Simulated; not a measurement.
KAs4IO6, a database entry at a rescaled volume

```xyz
12
Lattice="2.6263 4.5489 0.0000 -2.6263 4.5489 0.0000 0.0000 0.0000 9.1197" Properties=species:S:1:pos:R:3 pbc="T T T"
I     0.0000    0.0000    0.0000
As   -0.0003    3.0327    1.9610
As   -0.0003    6.0650    1.9610
As   -0.0003    3.0327    7.1587
As    0.0000    6.0655    7.1587
O     0.0000    4.5489    2.9265
O     1.3131    2.2744    2.9265
O    -1.3131    2.2744    2.9265
O    -1.3131    2.2744    6.1932
O     1.3131    2.2744    6.1932
O     0.0000    4.5489    6.1932
K     0.0000    0.0000    4.5598
```

Single point with PBE, no spin polarisation. Cutoff 420 eV, PAW datasets, 6×6×3 Γ-centred k mesh, fermi-dirac filling (width 0.0279 eV).

- Band edges: Within 0.7 eV of the edges, the states project mainly on I p (53 %), O p (22 %) and As s (14 %) below the gap and on As p (56 %) and O p (19 %) above it.
- Electronic structure: The gap is 2.60 eV, indirect (the least direct gap found is 3.14 eV). A semilocal functional usually gives too small a gap.
- Charges: Bader charges in e: K +0.90, As +1.68, I -0.57, O -1.17. In the mean As gives up most and O takes most.
- Contacts: As–O at 1.80 Å: least valence density 1.08 e/Å³ and ELF 0.58 there. K–O at 3.09 Å: least valence density 0.05 e/Å³ and ELF 0.02 there, a closed-shell (ionic or weak) contact. I–As at 3.61 Å: least valence density 0.09 e/Å³ and ELF 0.12 there, a closed-shell (ionic or weak) contact. Both are smooth PAW fields, read partly inside the augmentation spheres.
- Forces: The largest is on As2 (and as large on other atoms): 1.25 eV/Å, components (0.00, 0.00, -1.25). It makes 122° with the line to a nearest neighbour, O8 at 1.80 Å.

Origin: a database entry at a rescaled volume. Caveats: no spin-orbit coupling, which can shift this gap by tenths of an eV.

Cost: the run behind this (12 atoms in its input) took 86 s of wall time on one thread (processor not recorded). The program was a development build.
